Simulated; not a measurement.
# GeSe (Fm-3m): band structure with r2SCAN

Aim: the band structure of GeSe with r2SCAN.

Program: an electronic-structure code. These are calculated values, not measurements. Logs are shortened: lines on timing, memory, paths and dates and some standing lists are left out, and cuts for length are marked.

## Step 1: Starting point

Symmetry: Fm-3m, No. 225, cubic system. The conventional cell has a = 5.617 Å, b = 5.617 Å, c = 5.617 Å, α = 90.00°, β = 90.00°, γ = 90.00°. Se (site symmetry m-3m) has 6 Ge at 2.81 Å as nearest neighbours. Around Ge (site symmetry m-3m) lie 6 Se at 2.81 Å.

Measurements of this composition are mostly on another form, of space group No. 62.

## Step 2: Band structure, r2SCAN, spin-orbit coupling, no magnetisation

input.yaml

```yaml
crystal:
  lattice:
    - [0.0, 2.8084536552, 2.8084536552]
    - [2.8084536552, 0.0, 2.8084536552]
    - [2.8084536552, 2.8084536552, 0.0]
  atoms:
    - { symbol: Se, position: [0.5, 0.5, 0.5] }
    - { symbol: Ge, position: [0.0, 0.0, 0.0] }
hamiltonian:
  xc: r2scan
  pseudopotentials: { kind: paw_fr }
magnetization:
  noncollinear: true
  spin_orbit: true
kpoints:
  mp_grid: { grid: [6, 6, 6] }
  band_path:
    path:
      - [[0.0, 0.0, 0.0], [0.5, 0.0, 0.5], [0.5, 0.25, 0.75], [0.375, 0.375, 0.75], [0.0, 0.0, 0.0], [0.5, 0.5, 0.5], [0.625, 0.25, 0.625], [0.5, 0.25, 0.75], [0.5, 0.5, 0.5], [0.375, 0.375, 0.75]]
      - [[0.625, 0.25, 0.625], [0.5, 0.0, 0.5]]
    npoints: 14
scf:
  occupations: { method: fermi_dirac, width: 0.05 }
  n_extra_bands: 6
output:
  forces: true
  stress: true
  eigenvalues: true
  fatbands: true
  write_density: true
  write_potential: true
  elf: true
  volumetric_format: npy
```

Potentials or basis: built-in PAW.

Launch:

```sh
dft run input.yaml --threads 2 --pin off --max-ram 5632MiB --backend cpu --events-out ev --progress --plain --runs-dir out
```

What it wrote:

```text
Warning: RAYON_NUM_THREADS=2 ignored (pool sized by the plan → 2); use --threads N
scf.n_extra_bands = 6 over 30 filled bands (N_el = 30.0): the run solves 36 bands
Engine: dft, aarch64-unknown-linux-gnu
Pseudopotentials: kind: paw_fr
Pseudopotential: Se, paw_fr, valence charge 16, recommended cutoff 500 eV (meta_gga), Se.paw#standard-fr
Pseudopotential: Ge, paw_fr, valence charge 14, recommended cutoff 500 eV (meta_gga), Ge.paw#standard-fr
Functional definition: r2SCAN
  parameter k0 = 0.174
  parameter k1 = 0.065
  parameter a1 = 4.9479
  exchange = r2scan_x(k0 = k0, k1 = k1, a1 = a1)
  correlation = r2scan_c
non-collinear run that drives no moment, with spin-orbit: no starting moment large enough to seed its density (crystal.atoms[].spin), no starting occupations that ask for one, no magnetisation constraint and no magnetic field, so the semilocal B_xc is pinned to zero
Crystal: 2 atoms, lattice volume = 44.303 Å³
Basis set: ecut = 500 eV, 1139 PW (Γ), exchange–correlation on 120×120×120 points (64 copies of the dense FFT grid, shifted against one another)
Bands: 36, of which v1, the nominal top of the filled ones, is band 30 counted from 1 (29 counted from 0)
Symmetry: 48 space group operations + 48 with time reversal
Magnetic group: BNS 225.117 (UNI 1619), of the structure as read, at distance tolerance 3.5e-5 Å
k-points: 16 of 216
Projection manifold: j_resolved (fully-relativistic pseudo-atomic orbitals)
Non-local potential: Se, projectors of the file, l = 0: 2, l = 1: 4, l = 2: 6, l = 3: 2
Non-local potential: Ge, projectors of the file, l = 0: 2, l = 1: 4, l = 2: 6, l = 3: 2
PAW form: soft (Blöchl's): semilocal exchange-correlation on the pseudo side does not see the compensation charge
PAW frozen core: Se, regenerated for the run's functional (the file was generated under x = pbe(κ = 0.804, μ = 0.2195149727645171), c = pbe(β = 0.06672455060314922))
PAW frozen core: Ge, regenerated for the run's functional (the file was generated under x = pbe(κ = 0.804, μ = 0.2195149727645171), c = pbe(β = 0.06672455060314922))
PAW one-centre angular grid: Se, 590 points (default); XC on 265 of its mesh's 2701 points in the sphere
PAW one-centre angular grid: Ge, 590 points (default); XC on 269 of its mesh's 2687 points in the sphere
Initial density: superposition of atomic densities (chi_scale 0.1, normalization cell, long waves kept (reshape's long-wave potential 0.00 eV rms))
Initial wavefunctions: pseudopotential atomic-orbital guess
Functional: x = r2scan, c = r2scan; τ floored in thin density (d = 2e-4 eV/Å³)
iter 1 solved again at ethr=1.13e-3 eV; its pass at ethr=3.10e-3 eV (dr2=3.38e-1 eV) is discarded
SCF iter   1: F=—  HF=-9775.355533 eV  |F-HF|=—  |Δ(HF+E_count)|=         —  Δρ=2.95e-2  dr2=3.38e-1  dr2_τ=1.69e-4  dr2_m=0.00e0 (ungated)  ethr=1.13e-3  |M|=0.00e0 ∫|m|=0.00e0 μB  |m|>n=0.0e0 m-floor=0.0e0 τ_xc=0.0e0  β_m=0.30  ⟨swp⟩=1.0  Hψ=1649  notcnv=0
preconditioner: auto → none  [insulator: Δε(μ)=0.226 eV  Ē_g=9.685 eV  σ=0.050 eV  W_gap=0.81  n_scr=14 (ndim 8)  ℏωp=17.6 eV  f_vac=0.000  D(μ)=0.13/eV (n_scr^D=0)  ε∞_Penn≈4.3]
SCF iter   2: F=—  HF=-9775.290792 eV  |F-HF|=—  |Δ(HF+E_count)|=   6.47e-2  Δρ=1.69e-2  dr2=8.07e-2  dr2_τ=1.89e-4  dr2_m=0.00e0 (ungated)  ethr=1.13e-3  |M|=0.00e0 ∫|m|=0.00e0 μB  |m|>n=0.0e0 m-floor=0.0e0 τ_xc=0.0e0  β_m=0.40  ⟨swp⟩=2.4  Hψ=464  notcnv=0
SCF iter   3: F=—  HF=-9775.284664 eV  |F-HF|=—  |Δ(HF+E_count)|=   6.13e-3  Δρ=7.20e-3  dr2=1.47e-2  dr2_τ=8.00e-5  dr2_m=0.00e0 (ungated)  ethr=2.69e-4  |M|=0.00e0 ∫|m|=0.00e0 μB  |m|>n=0.0e0 m-floor=0.0e0 τ_xc=0.0e0  β_m=0.54  ⟨swp⟩=2.8  Hψ=512  notcnv=0  defer=10
SCF iter   4: F=—  HF=-9775.286687 eV  |F-HF|=—  |Δ(HF+E_count)|=   2.02e-3  Δρ=9.46e-4  dr2=4.17e-4  dr2_τ=5.95e-6  dr2_m=0.00e0 (ungated)  ethr=4.89e-5  |M|=0.00e0 ∫|m|=0.00e0 μB  |m|>n=0.0e0 m-floor=0.0e0 τ_xc=0.0e0  β_m=0.52  ⟨swp⟩=3.0  Hψ=563  notcnv=0  defer=10
SCF iter   5: F=—  HF=-9775.286806 eV  |F-HF|=—  |Δ(HF+E_count)|=   1.19e-4  Δρ=3.74e-4  dr2=2.22e-5  dr2_τ=1.68e-7  dr2_m=0.00e0 (ungated)  ethr=1.39e-6  |M|=0.00e0 ∫|m|=0.00e0 μB  |m|>n=0.0e0 m-floor=0.0e0 τ_xc=0.0e0  β_m=0.72  ⟨swp⟩=3.0  Hψ=524  notcnv=0  defer=10
SCF iter   6: F=—  HF=-9775.286834 eV  |F-HF|=—  |Δ(HF+E_count)|=   2.79e-5  Δρ=4.71e-5  dr2=4.82e-7  dr2_τ=5.95e-9  dr2_m=0.00e0 (ungated)  ethr=7.41e-8  |M|=0.00e0 ∫|m|=0.00e0 μB  |m|>n=0.0e0 m-floor=0.0e0 τ_xc=0.0e0  β_m=0.70  ⟨swp⟩=2.2  Hψ=404  notcnv=0  defer=10
SCF iter   7: F=-9775.286834 eV  HF=-9775.286834 eV  |F-HF|=4.11e-8  |Δ(HF+E_count)|=   2.02e-7  Δρ=1.11e-5  dr2=3.15e-8  dr2_τ=4.08e-10  dr2_m=0.00e0 (ungated)  ethr=3.33e-10  |M|=0.00e0 ∫|m|=0.00e0 μB  |m|>n=0.0e0 m-floor=0.0e0 τ_xc=0.0e0  ⟨swp⟩=9.6  Hψ=2315  notcnv=0
SCF 1 converged in 7 iterations: F = -9775.286834 eV  dr2 = 3.15e-8
NSCF: frozen V_eff on 142 k-points
SCF converged after 7 iterations
Magnetization: |M| = 0.0000 μB,  M = (+0.0000, +0.0000, +0.0000) μB
Absolute magnetization: 0.0000 μB (∫|m|)
  site 0: m = (+0.0000, +0.0000, +0.0000) μB, |m| = 0.0000 μB  (R = 1.16 Å)
  site 1: m = (+0.0000, +0.0000, +0.0000) μB, |m| = 0.0000 μB  (R = 1.16 Å)
Free energy (F): -9775.286834 eV
Harris-Foulkes:  -9775.286834 eV  (|F-HF|=4.11e-8)
Internal energy: -9775.284332 eV  (E = F + TS)
E sigma→0 (E₀):  -9775.285583 eV
Entropy (-TS):   -0.002502 eV (-1.251 meV/atom)
Fermi energy:    9.817516 eV
--- Per-component energies (eV) ---
  E_band       = -527.274480
  E_kinetic    = 227.182058
  E_local      = -4543.369136  (includes V_loc(G=0)·N_el)
  E_nonlocal   = -180.095501
  E_hartree    = 2120.579316
  E_xc         = -166.916332
  E_vxc        = -173.175827  (∫ρ·V_xc dr)
  E_paw        = -3947.690611  (= ΣΔE_a)
  E_vpaw       = -108.111380  (= ΣTr[D̂ρ^β])
  E_aug_tail   = -0.000206  (compensation charges beyond the density's cutoff)
  E_vtau       = 9.128163  (kinetic-family band-sum trace: ∫τ·v_τ [+ j·A + Jᵃ·Aᵃ] dr)
  E_ewald      = -3282.155575
  E_core_change = -2.818345  (= ΣΔE_core)
  E_smearing   = -0.002502  (= −TS)
  E_closure    = 0.000000  (closes the sum)
  Σ components = -9775.286834   (vs F -9775.286834, Δ=0.00e0)
--- Forces (eV/Å), atoms counted from 1 ---
  atom   1  Se    -0.00000000    -0.00000000    -0.00000000
  atom   2  Ge    -0.00000000     0.00000000    -0.00000000
  max |Σ_I F_I| component: 1.08e-30 eV/Å
--- Stress (GPa, compression-positive) ---
        0.093540       0.000000      -0.000000
       -0.000000       0.093540       0.000000
        0.000000       0.000000       0.093540
  P = ⅓ Tr σ = 0.0935 GPa (0.935 kbar)
--- Band table (eV; the first three rows and the last of 16) ---
  k-point 0: bands = ["-39.9603", "-39.9603", "-39.9603", "-39.9603", "-39.0647", "-39.0647", "-39.0647", "-39.0647", "-39.0626", "-39.0626", "-16.6781", "-16.6781", "-16.6781", "-16.6781", "-16.0935", "-16.0935", "-16.0935", "-16.0935", "-16.0902", "-16.0902", "-6.0415", "-6.0415", "4.0584", "4.0584", "6.7422", "6.7422", "7.1281", "7.1281", "7.1281", "7.1281", "13.5888", "13.5888", "13.9822", "13.9822", "13.9822", "13.9822"]
  k-point 1: bands = ["-39.9603", "-39.9603", "-39.9602", "-39.9602", "-39.0647", "-39.0647", "-39.0647", "-39.0647", "-39.0625", "-39.0625", "-16.6782", "-16.6782", "-16.6776", "-16.6776", "-16.0942", "-16.0942", "-16.0930", "-16.0930", "-16.0895", "-16.0895", "-5.7568", "-5.7568", "2.6922", "2.6922", "6.8779", "6.8779", "7.1550", "7.1550", "7.9365", "7.9365", "12.3817", "12.3817", "12.6493", "12.6493", "12.7597", "12.7597"]
  k-point 2: bands = ["-39.9603", "-39.9603", "-39.9601", "-39.9601", "-39.0648", "-39.0648", "-39.0645", "-39.0645", "-39.0624", "-39.0624", "-16.6786", "-16.6786", "-16.6765", "-16.6765", "-16.0957", "-16.0957", "-16.0918", "-16.0918", "-16.0879", "-16.0879", "-5.0219", "-5.0219", "0.6544", "0.6544", "7.0226", "7.0226", "7.2834", "7.2834", "8.9436", "8.9436", "10.7797", "10.7797", "10.9871", "10.9871", "11.0912", "11.0912"]
  k-point 15: bands = ["-39.9602", "-39.9602", "-39.9601", "-39.9601", "-39.0646", "-39.0646", "-39.0646", "-39.0646", "-39.0623", "-39.0623", "-16.6783", "-16.6783", "-16.6767", "-16.6767", "-16.0970", "-16.0970", "-16.0926", "-16.0926", "-16.0856", "-16.0856", "-4.0678", "-4.0678", "1.0744", "1.0744", "3.2868", "3.2868", "4.3599", "4.3599", "7.3220", "7.3220", "12.2084", "12.2084", "14.2915", "14.2915", "16.1118", "16.1118"]
```

bands.tsv:

```text
[... 161 lines left out ...]
```

Run time: 39 s. Hardware: 2 threads of Arm Neoverse V2, shared host; peak memory 0.69 GiB.

What came out:

```
Free energy             : -9775.2868 eV
Pressure                : 0.1 GPa
Band gap on the k mesh  : 0.04 eV, direct
Band gap along the path : 0.04 eV, direct
```

Levels at the corners of the path, in eV from the valence-band top:
```
point  band 27  band 28  band 29  band 30  band 31  band 32  band 33  band 34
    Γ    -2.67    -2.67    -2.67    -2.67     3.79     3.79     4.19     4.19
    X    -4.79    -4.79    -4.59    -4.59     2.94     2.94     5.53     5.53
    W    -5.98    -5.98    -1.27    -1.27     0.98     0.98     5.61     5.61
    K    -4.13    -4.13    -3.41    -3.41     3.38     3.38     3.71     3.71
    Γ    -2.67    -2.67    -2.67    -2.67     3.79     3.79     4.19     4.19
    L    -2.39    -2.39     0.00     0.00     0.04     0.04     0.36     0.36
    U    -4.13    -4.13    -3.41    -3.41     3.38     3.38     3.71     3.71
    W    -5.98    -5.98    -1.27    -1.27     0.98     0.98     5.61     5.61
    L    -2.39    -2.39     0.00     0.00     0.04     0.04     0.36     0.36
    K    -4.13    -4.13    -3.41    -3.41     3.38     3.38     3.71     3.71
    U    -4.13    -4.13    -3.41    -3.41     3.38     3.38     3.71     3.71
    X    -4.79    -4.79    -4.59    -4.59     2.94     2.94     5.53     5.53
```

Caveat: the PAW data sets come from PBE, with cores solved anew for the run's functional, which leaves a small shift of forces and pressure.
